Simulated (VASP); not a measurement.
## TiRh: single point with PBE

Crystal: TiRh.

```
Ti Rh
1.0
     2.99538    0.00000    0.00000
     0.00000    2.99538    0.00000
     0.00000    0.00000    3.44033
Ti Rh
1 1
Cartesian
  1.4977 1.4977 1.7202
  0.0000 0.0000 0.0000
```

- Program: VASP 6.6.1
- Task: single point
- Functional: PBE
- Potentials or basis: VASP PAW PBE potentials, release 64 (Ti_sv, Rh_pv)
- Cutoff: 520 eV
- k mesh: 14 × 14 × 12
- Occupations: gaussian, width 0.1 eV
- Spin: no spin polarisation

| Item | Value |
| --- | --- |
| Pressure | -5.3 GPa |
| Band gap on the k mesh | none (metal or under the smearing width) |

Levels at points of the mesh, in eV from the Fermi level:
| k point | band 9 | band 10 | band 11 | band 12 | band 13 | band 14 | band 15 | band 16 | band 17 | band 18 |
| --- | --- | --- | --- | --- | --- | --- | --- | --- | --- | --- |
| (0.00, 0.00, 0.00) | -4.94 | -4.78 | -2.31 | -2.31 | -1.56 | 0.23 | 1.21 | 2.43 | 2.53 | 2.53 |
| (0.50, 0.00, 0.00) | -3.53 | -3.09 | -2.97 | -2.26 | -1.58 | -0.81 | -0.26 | 0.66 | 1.25 | 1.53 |
| (0.50, 0.50, 0.00) | -4.68 | -4.00 | -4.00 | -0.32 | 0.75 | 1.52 | 1.52 | 2.04 | 2.71 | 2.71 |
| (0.00, 0.00, 0.50) | -3.95 | -3.81 | -2.09 | -2.09 | -1.22 | -1.18 | -0.63 | 0.84 | 0.84 | 1.90 |
| (0.50, 0.00, 0.50) | -4.79 | -3.02 | -2.87 | -1.39 | 0.18 | 0.53 | 0.56 | 0.65 | 2.48 | 2.52 |
| (0.50, 0.50, 0.50) | -3.66 | -3.66 | -1.96 | -1.42 | -1.42 | -1.01 | -0.30 | 2.11 | 2.77 | 8.34 |

Wall time 97 s on 1 thread of Intel(R) Xeon(R) 6975P-C (Granite Rapids), with other jobs on the host, peak memory 0.26 GiB.
